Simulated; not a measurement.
Starting structure of a cell relaxation (symmetry kept):

```
Mn Sn
1.0
     4.39200    0.00000    0.00000
    -2.19600    3.80358    0.00000
     0.00000    0.00000    5.45700
Mn Sn
4 2
Cartesian
  0.0000 2.5357 4.0927
  2.1960 1.2679 1.3642
  0.0000 0.0000 0.0000
  0.0000 0.0000 2.7285
  0.0000 2.5357 1.3642
  2.1960 1.2679 4.0927
```

Method: DFT PBE, scalar-relativistic, plane waves, PAW.

Settings: cutoff 420 eV, Γ-centred mesh 12×12×8 on the computed 6-atom cell, Gaussian smearing of 0.10 eV; collinear spin from starting moments 3.09 3.09 3.37 3.37 0 0 μB.

What does it relax to?

The volume increases by 0.87 Å³/atom to 16.06 Å³/atom, and the energy falls by 20.7 meV/atom. The cell ends with a moment of 12.19 μB (only this magnetic start was tried). Final structure:
```yaml
crystal:
  lattice:
    - [4.50212, 0.00000, 0.00000]
    - [-2.25106, 3.89895, 0.00000]
    - [0.00000, 0.00000, 5.48930]
  atoms:
    - { symbol: Mn, position: [0.33333, 0.66667, 0.75000] }
    - { symbol: Mn, position: [0.66667, 0.33333, 0.25000] }
    - { symbol: Mn, position: [0.00000, 0.00000, 0.00000] }
    - { symbol: Mn, position: [0.00000, 0.00000, 0.50000] }
    - { symbol: Sn, position: [0.33333, 0.66667, 0.25000] }
    - { symbol: Sn, position: [0.66667, 0.33333, 0.75000] }
```

Course of the relaxation (steps run on the plane waves of an earlier cell, and the basis is chosen afresh near the end, so energy and pressure can step there; trial steps that raised the energy were taken back; energies are free energies):

| step | E − E_final (meV/atom) | P (GPa) | V (Å³/atom) |
| --- | --- | --- | --- |
| 1 | 20.7 | 6.73 | 15.19 |
| 2 | 1.0 | -0.94 | 16.21 |
| 3 | 0.5 | -0.14 | 16.08 |
| 4 | 0.4 | 0.00 | 16.06 |
| 5 | 0.0 | 0.00 | 16.06 |

The state reached may not be the lowest one. The program reads another magnetic order as possibly lower. Only parallel moments were tried here.

Cost: 1 run of about 7.8 core-minutes, on Intel Xeon Platinum 8259CL (Skylake/Cascade Lake) (shared hosts).